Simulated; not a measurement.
# MgTe: input, output and frames of a trajectory

Computed with DFT PBEsol, scalar-relativistic, plane waves, PAW. Settings: plane waves to 420 eV, k-mesh 2×2×2 (shifted by 0.5, 0.5, 0.5 steps), Fermi–Dirac smearing 0.16 eV. The mesh is coarse. No spin polarisation.

16 atoms, starting at 1.06 times the perfect crystal's volume (space group P6_3/mmc, the cell as given, not relaxed at this level); Langevin thermostat at 1800 K (friction 0.05 fs⁻¹), fixed cell; 43 steps of 6 fs. The run is short and not equilibrated. The time step is on the long side.

Self-consistency was reached.

Time: 85 s on 4 threads of AMD EPYC 9R45 (Zen 5), on a shared host, peak memory 1.5 GiB.

Command:
```bash
dft run input.yaml --threads 4 --pin off --max-ram 5120MiB --backend cpu --events-out ev --progress --plain --runs-dir out
```

Input:
```yaml
crystal:
  lattice:
    - [-2.1484742122, 3.7212664943, -6.9966971598]
    - [-2.1484742122, 3.7212664943, 6.9966971598]
    - [8.5938968487, 0.0, 0.0]
  atoms:
    - { symbol: Mg, position: [0.75, 0.25, 0.0] }
    - { symbol: Mg, position: [0.25, 0.75, 0.0] }
    - { symbol: Mg, position: [0.75, 0.25, 0.5] }
    - { symbol: Mg, position: [0.25, 0.75, 0.5] }
    - { symbol: Mg, position: [0.0, 0.0, 0.0] }
    - { symbol: Mg, position: [0.5, 0.5, 0.0] }
    - { symbol: Mg, position: [0.0, 0.0, 0.5] }
    - { symbol: Mg, position: [0.5, 0.5, 0.5] }
    - { symbol: Te, position: [0.2083333333, 0.4583333333, 0.1666666667] }
    - { symbol: Te, position: [0.7083333333, 0.9583333333, 0.1666666667] }
    - { symbol: Te, position: [0.2083333333, 0.4583333333, 0.6666666667] }
    - { symbol: Te, position: [0.7083333333, 0.9583333333, 0.6666666667] }
    - { symbol: Te, position: [0.7916666667, 0.5416666667, 0.3333333333] }
    - { symbol: Te, position: [0.2916666667, 0.0416666667, 0.3333333333] }
    - { symbol: Te, position: [0.7916666667, 0.5416666667, 0.8333333333] }
    - { symbol: Te, position: [0.2916666667, 0.0416666667, 0.8333333333] }
basis:
  ecutwfc: 420
kpoints:
  mp_grid: { grid: [2, 2, 2], shift: [0.5, 0.5, 0.5] }
hamiltonian:
  xc: pbesol
scf:
  occupations: { method: fermi_dirac, width: 0.1551 }
  lower_state_search: "off"
  convergence: { dr2_threshold: 1.0e-07 }
output:
  forces: true
  stress: true
md:
  timestep: 6.0
  n_steps: 43
  ensemble: nvt_langevin
  temperature: 1800.0
  initial_velocities: maxwell_boltzmann
  seed: 64649
  friction: 0.05
```

Output (its end):
```
...
SCF converged after 7 iterations
Free energy (F): -70517.801488 eV
Harris-Foulkes:  -70517.801488 eV  (|F-HF|=6.21e-8)
Internal energy: -70517.725085 eV  (E = F + TS)
E sigma→0 (E₀):  -70517.763286 eV
Entropy (-TS):   -0.076402 eV (-4.775 meV/atom)
Fermi energy:    7.526215 eV
--- Per-component energies (eV) ---
  E_band       = -4963.923234
  E_kinetic    = 2058.686167
  E_local      = -23711.482173  (includes V_loc(G=0)·N_el)
  E_nonlocal   = -1689.914485
  E_hartree    = 11391.749483
  E_xc         = -1219.271007
  E_vxc        = -1135.020208  (∫ρ·V_xc dr)
  E_paw        = -38934.620777  (= ΣΔE_a)
  E_vpaw       = -3269.692528  (= ΣTr[D̂ρ^β])
  E_aug_tail   = -0.001506  (compensation charges beyond the density's cutoff)
  E_ewald      = -18416.340206
  E_core_change = 3.469420  (= ΣΔE_core)
  E_smearing   = -0.076402  (= −TS)
  E_closure    = -0.000000  (closes the sum)
  Σ components = -70517.801488   (vs F -70517.801488, Δ=0.00e0)
--- Forces (eV/Å), atoms counted from 1 ---
  atom   1  Mg    -0.10411405     0.71243023     0.28116296
  atom   2  Mg    -0.25907503    -0.46634751    -0.22337904
  atom   3  Mg    -0.45619189     0.25534902     0.93718067
  atom   4  Mg    -1.22567840     0.18658723     0.40503868
  atom   5  Mg    -0.34714051     0.33522038    -0.24474085
  atom   6  Mg     1.18662566     3.76996073     2.31120889
  atom   7  Mg     0.35279889    -0.65278657    -0.47930761
  atom   8  Mg    -1.30850746     0.50343976     0.20332861
  atom   9  Te     0.26562011    -0.69061171    -0.08577740
  atom  10  Te    -0.95149667    -0.95287232    -0.03377542
  atom  11  Te     0.40476121    -0.14915339    -0.74963716
  atom  12  Te     1.52447139    -0.14274660    -1.09192188
  atom  13  Te    -0.03389657    -0.02043550    -0.61866247
  atom  14  Te    -0.06558121     0.07991596     0.86986021
  atom  15  Te     1.60691930     1.03473191     0.72882859
  atom  16  Te    -0.58963126    -3.80266339    -2.20935403
  max |Σ_I F_I| component: 1.16e-4 eV/Å
--- Stress (GPa, compression-positive) ---
       -1.086944       0.035941       1.046550
        0.035941       1.406924       1.405170
        1.046550       1.405170       1.306372
  P = ⅓ Tr σ = 0.5421 GPa (5.421 kbar)
--- MD trajectory: 43 steps, t = 0.0 → 258.0 fs ---
  final state: T = 1543.9 K   F+E_penalty+E_count = -70517.80148755 eV   E_kin = 3.193014 eV
```

Frames along the run (Å, eV/Å; dE is the potential energy from the first frame):

```xyz
16
Lattice="-2.148 3.721 -6.997 -2.148 3.721 6.997 8.594 0.000 0.000" Properties=species:S:1:pos:R:3:forces:R:3 pbc="T T T" time_fs=0.00 dE_eV=0.0000 T_K=1688
Mg   -2.148    3.721   -3.498    0.000    0.000    0.000
Mg   -2.148    3.721    3.498    0.000    0.000    0.000
Mg    2.148    3.721   -3.498    0.000    0.000    0.000
Mg    2.148    3.721    3.498    0.000    0.000    0.000
Mg    0.000    0.000    0.000    0.000    0.000    0.000
Mg   -2.148    3.721    0.000    0.000    0.000    0.000
Mg    4.297    0.000    0.000    0.000    0.000    0.000
Mg    2.148    3.721    0.000    0.000    0.000    0.000
Te    0.000    2.481    1.749    0.043    0.025    0.000
Te   -2.148    6.202    1.749    0.043    0.025    0.000
Te    4.297    2.481    1.749    0.043    0.025    0.000
Te    2.148    6.202    1.749    0.043    0.025    0.000
Te    0.000    4.962   -1.749   -0.043   -0.025    0.000
Te    2.148    1.240   -1.749   -0.043   -0.025    0.000
Te    4.297    4.962   -1.749   -0.043   -0.025    0.000
Te    6.445    1.240   -1.749   -0.043   -0.025    0.000
16
Lattice="-2.148 3.721 -6.997 -2.148 3.721 6.997 8.594 0.000 0.000" Properties=species:S:1:pos:R:3:forces:R:3 pbc="T T T" time_fs=24.00 dE_eV=0.4745 T_K=1320
Mg   -2.207    3.706   -3.554    0.222    0.214    0.413
Mg   -2.156    3.774    3.322    0.002   -0.019    0.628
Mg    2.091    3.651   -3.527    0.150    0.197    0.383
Mg    2.221    3.904    3.335   -0.050   -0.486    0.662
Mg   -0.020   -0.134    0.188    0.101    0.258   -0.708
Mg   -2.027    3.704   -0.050   -0.163    0.008   -0.241
Mg    4.365   -0.028   -0.002   -0.026    0.127   -0.336
Mg    2.152    3.690   -0.085    0.107   -0.145   -0.200
Te   -0.014    2.620    1.819    0.339   -0.518   -0.379
Te   -2.102    6.259    1.761   -0.045   -0.110   -0.223
Te    4.287    2.536    1.850    0.090   -0.201   -0.559
Te    2.150    6.221    1.836   -0.046    0.307   -0.650
Te    0.041    4.920   -1.815   -0.080    0.167    0.226
Te    2.262    1.140   -1.774   -0.322    0.270    0.184
Te    4.343    4.972   -1.869   -0.181    0.020    0.458
Te    6.537    1.252   -1.816   -0.099   -0.090    0.341
16
Lattice="-2.148 3.721 -6.997 -2.148 3.721 6.997 8.594 0.000 0.000" Properties=species:S:1:pos:R:3:forces:R:3 pbc="T T T" time_fs=42.00 dE_eV=0.7182 T_K=1331
Mg   -2.181    3.734   -3.513    0.158    0.216    0.166
Mg   -2.096    3.810    3.377   -0.035    0.094    0.506
Mg    1.951    3.758   -3.599    0.692   -0.015    0.605
Mg    2.303    3.774    3.477   -0.255   -0.098    0.249
Mg   -0.112   -0.197    0.237    0.213    0.318   -0.661
Mg   -2.078    3.796   -0.065   -0.080   -0.094   -0.093
Mg    4.455   -0.066   -0.049   -0.038    0.187   -0.172
Mg    2.239    3.610   -0.101    0.026   -0.153   -0.066
Te   -0.056    2.724    1.816    0.563   -0.771   -0.479
Te   -2.019    6.355    1.721   -0.616   -0.484   -0.329
Te    4.328    2.512    1.924    0.163    0.053   -0.812
Te    2.154    6.200    1.928   -0.015    0.066   -0.564
Te    0.057    4.944   -1.818   -0.151    0.055    0.302
Te    2.285    1.086   -1.777   -0.329    0.515    0.296
Te    4.343    4.945   -1.877   -0.183    0.051    0.661
Te    6.602    1.233   -1.801   -0.114    0.061    0.392
16
Lattice="-2.148 3.721 -6.997 -2.148 3.721 6.997 8.594 0.000 0.000" Properties=species:S:1:pos:R:3:forces:R:3 pbc="T T T" time_fs=66.00 dE_eV=1.0804 T_K=1385
Mg   -2.112    3.550   -3.335   -0.204    0.212   -0.455
Mg   -1.895    3.728    3.575   -0.561    0.037   -0.124
Mg    1.851    3.900   -3.590    0.819   -0.257   -0.030
Mg    2.220    3.781    3.673    0.115    0.016   -0.831
Mg    0.049   -0.231    0.121   -0.257    0.321    0.044
Mg   -2.102    3.858   -0.027   -0.025   -0.193    0.272
Mg    4.531   -0.104   -0.104   -0.095    0.281    0.449
Mg    2.381    3.564   -0.146   -0.256   -0.103    0.575
Te   -0.075    2.807    1.761    0.762   -0.932   -0.492
Te   -2.011    6.394    1.628   -0.443   -0.462    0.159
Te    4.436    2.559    1.936   -0.123    0.263   -0.652
Te    2.023    6.150    1.906    0.682    0.201   -0.244
Te    0.045    5.044   -1.857   -0.393   -0.438    0.406
Te    2.242    1.080   -1.761   -0.222    0.779    0.643
Te    4.275    4.910   -1.791    0.304   -0.068    0.205
Te    6.647    1.139   -1.698   -0.103    0.343    0.075
16
Lattice="-2.148 3.721 -6.997 -2.148 3.721 6.997 8.594 0.000 0.000" Properties=species:S:1:pos:R:3:forces:R:3 pbc="T T T" time_fs=84.00 dE_eV=1.2223 T_K=2013
Mg   -2.028    3.518   -3.235   -0.473    0.184   -0.405
Mg   -1.836    3.630    3.654   -0.619    0.007    0.021
Mg    1.859    3.942   -3.498    1.141   -0.490   -0.564
Mg    2.184    3.790    3.605    0.199    0.055   -0.548
Mg    0.197   -0.056    0.163   -0.723    0.209   -0.173
Mg   -1.986    3.876    0.103   -0.459    0.041   -0.242
Mg    4.528   -0.043   -0.151   -0.056    0.045    0.624
Mg    2.456    3.430    0.074   -0.161    0.343    0.293
Te   -0.058    2.784    1.713    0.957   -0.965   -0.083
Te   -2.067    6.410    1.659    0.195   -0.437    0.400
Te    4.519    2.639    1.956   -0.215   -0.104   -0.480
Te    1.996    6.094    1.893    0.613    0.472   -0.219
Te    0.089    5.060   -1.894   -0.920   -0.029    0.722
Te    2.238    1.139   -1.729   -0.125    0.544    0.475
Te    4.168    4.892   -1.761    0.688   -0.062    0.247
Te    6.663    1.183   -1.604   -0.042    0.187   -0.069
16
Lattice="-2.148 3.721 -6.997 -2.148 3.721 6.997 8.594 0.000 0.000" Properties=species:S:1:pos:R:3:forces:R:3 pbc="T T T" time_fs=108.00 dE_eV=2.4336 T_K=2247
Mg   -1.907    3.404   -3.211   -0.715    0.045   -0.344
Mg   -1.830    3.339    4.017    0.275    2.002   -1.493
Mg    1.933    3.834   -3.244    1.052   -0.537   -1.061
Mg    2.073    3.737    3.775    0.275    0.856   -1.186
Mg    0.220    0.135    0.351   -0.941    0.092   -0.231
Mg   -1.824    3.919    0.181   -0.809    0.209   -0.236
Mg    4.620   -0.048   -0.131   -0.438   -0.162    1.201
Mg    2.589    3.219    0.411   -0.207    0.926    0.098
Te    0.023    2.722    1.696    0.609   -0.523    0.586
Te   -2.095    6.446    1.706    0.715   -0.507    0.426
Te    4.670    2.698    2.024   -0.010   -0.378   -0.240
Te    2.015    6.056    1.879    0.541    0.271    0.101
Te    0.033    5.118   -1.976   -1.045   -0.424    1.195
Te    2.251    1.301   -1.571   -0.265   -0.088   -0.226
Te    4.056    5.022   -1.789    0.537   -2.512    1.847
Te    6.610    1.114   -1.501    0.427    0.730   -0.436
16
Lattice="-2.148 3.721 -6.997 -2.148 3.721 6.997 8.594 0.000 0.000" Properties=species:S:1:pos:R:3:forces:R:3 pbc="T T T" time_fs=132.00 dE_eV=2.3830 T_K=2259
Mg   -2.069    3.434   -3.104   -0.489    0.192   -0.140
Mg   -1.521    3.404    4.207   -0.114    0.822   -1.058
Mg    2.110    3.634   -3.494    0.183    0.466    0.002
Mg    2.051    3.824    3.923    0.412    0.803   -1.012
Mg    0.083    0.184    0.517   -0.832   -0.147   -0.507
Mg   -1.628    3.999    0.133   -0.764    0.058    0.066
Mg    4.540   -0.034    0.072   -0.206    0.056    0.558
Mg    2.724    3.247    0.604   -0.634    0.965   -0.348
Te    0.105    2.648    1.755    0.222    0.252    0.739
Te   -2.080    6.531    1.661    0.489   -0.812    0.431
Te    4.727    2.717    2.112    0.613   -0.417    0.165
Te    2.043    5.998    1.921    0.676    0.284   -0.004
Te   -0.007    5.177   -1.978   -0.159   -1.184    0.763
Te    2.277    1.480   -1.471   -0.248   -0.256   -0.348
Te    4.007    4.984   -1.797    0.537   -1.584    1.158
Te    6.583    1.154   -1.353    0.316    0.503   -0.465
16
Lattice="-2.148 3.721 -6.997 -2.148 3.721 6.997 8.594 0.000 0.000" Properties=species:S:1:pos:R:3:forces:R:3 pbc="T T T" time_fs=150.00 dE_eV=2.2248 T_K=1348
Mg   -2.237    3.469   -2.977    0.037    0.383   -0.401
Mg   -1.323    3.307    4.125    0.070    0.982   -0.890
Mg    2.215    3.587   -3.565   -0.532    0.633    0.308
Mg    2.115    4.024    3.824    0.383   -0.439    0.072
Mg   -0.037    0.080    0.423   -0.203    0.013   -0.254
Mg   -1.588    4.085    0.072   -0.406   -0.318    0.710
Mg    4.612   -0.073    0.117   -0.751    0.161    0.208
Mg    2.699    3.467    0.660   -0.269    0.296   -0.580
Te    0.238    2.530    1.842   -0.324    0.510    0.108
Te   -2.100    6.502    1.616    0.387   -0.559    0.436
Te    4.723    2.766    2.174    0.355   -0.330    0.032
Te    2.071    6.042    1.942    0.890    0.416   -0.405
Te    0.007    5.239   -1.908    0.044   -0.659    0.178
Te    2.289    1.535   -1.437   -0.229   -0.231   -0.438
Te    4.077    4.942   -1.847    0.171   -1.199    1.295
Te    6.534    1.239   -1.295    0.378    0.341   -0.377
16
Lattice="-2.148 3.721 -6.997 -2.148 3.721 6.997 8.594 0.000 0.000" Properties=species:S:1:pos:R:3:forces:R:3 pbc="T T T" time_fs=174.00 dE_eV=2.6310 T_K=1697
Mg   -2.226    3.465   -2.883    0.061    0.415   -0.344
Mg   -1.214    3.349    3.806   -1.586    0.868    1.219
Mg    2.215    3.785   -3.563   -0.467    0.258    0.020
Mg    1.949    4.047    3.920    1.047   -0.530   -0.281
Mg    0.047    0.076    0.323   -0.164   -0.123   -0.300
Mg   -1.433    4.073    0.298   -0.588   -0.186    0.078
Mg    4.558    0.123    0.109   -0.741   -0.135    0.617
Mg    2.559    3.682    0.762    0.621   -0.738   -0.909
Te    0.237    2.510    1.966    1.109   -0.524   -1.455
Te   -2.061    6.490    1.712    0.233   -0.289    0.305
Te    4.813    2.840    2.223   -0.460   -0.180   -0.696
Te    2.094    5.987    1.916    0.440    1.533    0.065
Te    0.049    5.238   -1.832   -0.098   -0.642    0.257
Te    2.346    1.529   -1.487   -0.987    0.225    0.317
Te    4.090    4.932   -1.948    0.796   -0.225    1.378
Te    6.515    1.249   -1.276    0.783    0.273   -0.271
16
Lattice="-2.148 3.721 -6.997 -2.148 3.721 6.997 8.594 0.000 0.000" Properties=species:S:1:pos:R:3:forces:R:3 pbc="T T T" time_fs=192.00 dE_eV=3.1974 T_K=1732
Mg   -2.363    3.465   -3.025    0.425    0.284   -0.392
Mg   -1.179    3.342    3.907   -1.429    0.736    0.671
Mg    2.080    3.885   -3.664    0.010    0.327    0.450
Mg    1.901    3.881    3.895    1.210   -0.134   -0.362
Mg    0.032    0.180    0.279    0.118   -0.348   -0.106
Mg   -1.365    3.663    0.317   -1.357    0.986   -0.763
Mg    4.390    0.292    0.034   -0.394   -0.336    0.766
Mg    2.567    3.870    0.773    0.992   -1.533   -1.432
Te    0.267    2.563    1.970    1.438   -1.130   -0.771
Te   -2.028    6.516    1.773   -0.307   -0.695   -0.345
Te    4.830    2.807    2.232   -0.590    0.132   -1.015
Te    2.061    5.972    1.999    0.221    2.398    0.425
Te    0.056    5.206   -1.847   -0.234   -0.836    0.713
Te    2.346    1.481   -1.564   -1.114    0.706    0.570
Te    4.119    4.921   -2.009    0.130   -0.420    1.529
Te    6.471    1.306   -1.354    0.881   -0.138    0.063
16
Lattice="-2.148 3.721 -6.997 -2.148 3.721 6.997 8.594 0.000 0.000" Properties=species:S:1:pos:R:3:forces:R:3 pbc="T T T" time_fs=216.00 dE_eV=2.9823 T_K=2566
Mg   -2.494    3.626   -3.060    1.146   -0.333   -0.648
Mg   -1.426    3.376    3.865   -0.900    0.758    0.383
Mg    2.126    3.914   -3.682   -0.522    0.076    0.659
Mg    2.205    3.563    3.810    0.375    0.670   -0.050
Mg   -0.027    0.108    0.327    0.292   -0.195    0.092
Mg   -1.457    3.321    0.197   -0.630    1.401   -0.135
Mg    4.244    0.409    0.046   -0.521   -0.687    0.710
Mg    2.681    3.850    0.618    0.151   -0.135   -0.775
Te    0.259    2.634    2.047    0.962   -1.233   -0.865
Te   -1.966    6.492    1.798   -0.649   -0.489   -0.290
Te    4.777    2.843    2.303   -0.641    0.095   -1.080
Te    1.956    5.998    2.144    1.045    0.706   -0.524
Te   -0.017    5.120   -1.658   -0.040   -1.033    0.546
Te    2.252    1.332   -1.643   -0.557    0.713    0.430
Te    4.080    4.854   -1.968   -0.437    0.182    1.980
Te    6.342    1.295   -1.349    0.925   -0.496   -0.432
16
Lattice="-2.148 3.721 -6.997 -2.148 3.721 6.997 8.594 0.000 0.000" Properties=species:S:1:pos:R:3:forces:R:3 pbc="T T T" time_fs=234.00 dE_eV=3.0382 T_K=2515
Mg   -2.381    3.566   -3.259    0.470    0.201    0.038
Mg   -1.487    3.513    3.843   -0.894   -0.113    0.055
Mg    2.134    3.831   -3.538   -1.206   -0.220    0.611
Mg    2.476    3.387    3.794   -0.944    0.894    0.292
Mg   -0.030   -0.058    0.412   -0.129    0.260   -0.216
Mg   -1.620    3.273    0.163    0.029    1.457    0.140
Mg    4.090    0.463    0.363    0.394   -0.109   -0.735
Mg    2.952    3.784    0.436   -0.862    0.404   -0.458
Te    0.217    2.660    2.000    0.781   -1.066   -0.403
Te   -1.960    6.438    1.759   -1.004   -0.770    0.391
Te    4.644    2.826    2.343    0.537   -0.293   -1.142
Te    1.900    6.060    2.173    1.521   -0.124   -1.094
Te   -0.032    5.055   -1.565   -0.192   -0.912    0.243
Te    2.193    1.308   -1.704    0.228    0.707    1.110
Te    4.010    4.807   -1.969    1.010    0.642    1.550
Te    6.271    1.280   -1.322    0.261   -0.956   -0.384
16
Lattice="-2.148 3.721 -6.997 -2.148 3.721 6.997 8.594 0.000 0.000" Properties=species:S:1:pos:R:3:forces:R:3 pbc="T T T" time_fs=258.00 dE_eV=3.9339 T_K=1544
Mg   -2.156    3.431   -3.454   -0.104    0.712    0.281
Mg   -1.667    3.753    3.765   -0.259   -0.466   -0.223
Mg    1.948    3.614   -3.458   -0.456    0.255    0.937
Mg    2.542    3.512    3.820   -1.226    0.187    0.405
Mg    0.007   -0.061    0.362   -0.347    0.335   -0.245
Mg   -1.732    3.216   -0.092    1.187    3.770    2.311
Mg    4.035    0.715    0.446    0.353   -0.653   -0.479
Mg    3.110    3.760    0.271   -1.309    0.503    0.203
Te    0.139    2.614    1.963    0.266   -0.691   -0.086
Te   -1.981    6.428    1.760   -0.951   -0.953   -0.034
Te    4.620    2.749    2.296    0.405   -0.149   -0.750
Te    1.895    6.033    2.218    1.524   -0.143   -1.092
Te   -0.022    4.949   -1.445   -0.034   -0.020   -0.619
Te    2.230    1.307   -1.660   -0.066    0.080    0.870
Te    3.898    4.783   -2.024    1.607    1.035    0.729
Te    6.305    1.321   -1.276   -0.590   -3.803   -2.209
```